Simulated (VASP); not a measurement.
# BeTe: local potentials

BeTe, F-43m (no. 216), 2 atoms in the cell. PBEsol, local potentials; PAW potentials Te, Be (PBE set).

## Input

INCAR.step1:
```
SYSTEM = BeTe
PREC = Accurate
ENCUT = 700
EDIFF = 1E-6
ISMEAR = 0
SIGMA = 0.02
LASPH = .True.
LREAL = .False.
ALGO = Normal
NELM = 120
LWAVE = .True.
LCHARG = .False.
NBANDS = 11
KPAR = 2
GGA = PS
LVHAR = .True.
```

INCAR.step2, as INCAR.step1 but for:
```
- LWAVE = .True.
- LVHAR = .True.
+ ISTART = 1
+ LWAVE = .False.
+ LVTOT = .True.
```

KPOINTS:
```
Automatic mesh
0
Gamma
  12 12 12
  0 0 0
```

POSCAR:
```
BeTe
1.0
    0.0000000000      2.7700000000      2.7700000000
    2.7700000000      0.0000000000      2.7700000000
    2.7700000000      2.7700000000      0.0000000000
Te Be
1 1
Direct
    0.7500000000      0.7500000000      0.7500000000
    0.0000000000      0.0000000000      0.0000000000
```

Commands (each step's output is kept before the next begins):
```
cat potpaw_PBE.64/Te/POTCAR potpaw_PBE.64/Be/POTCAR > POTCAR
cp INCAR.step1 INCAR
mpirun -np 2 vasp_std > vasp.out
mv LOCPOT LOCPOT.hartree
cp INCAR.step2 INCAR
mpirun -np 2 vasp_std > vasp.out
mv LOCPOT LOCPOT.total
```

## Result

- Top filled level over the potential at the emptiest point (eV): -4.19
- Mean exchange-correlation potential (eV): -9.40
- Exchange-correlation potential at the emptiest point (eV): -5.19

Limits: the top filled level is the valence top on the mesh where the run has a gap and the Fermi level where it has none, and both move with the k mesh.

VASP 6.6.1 took 12 s on 2 cores (Intel Xeon 6975P-C (Granite Rapids)), a shared host.
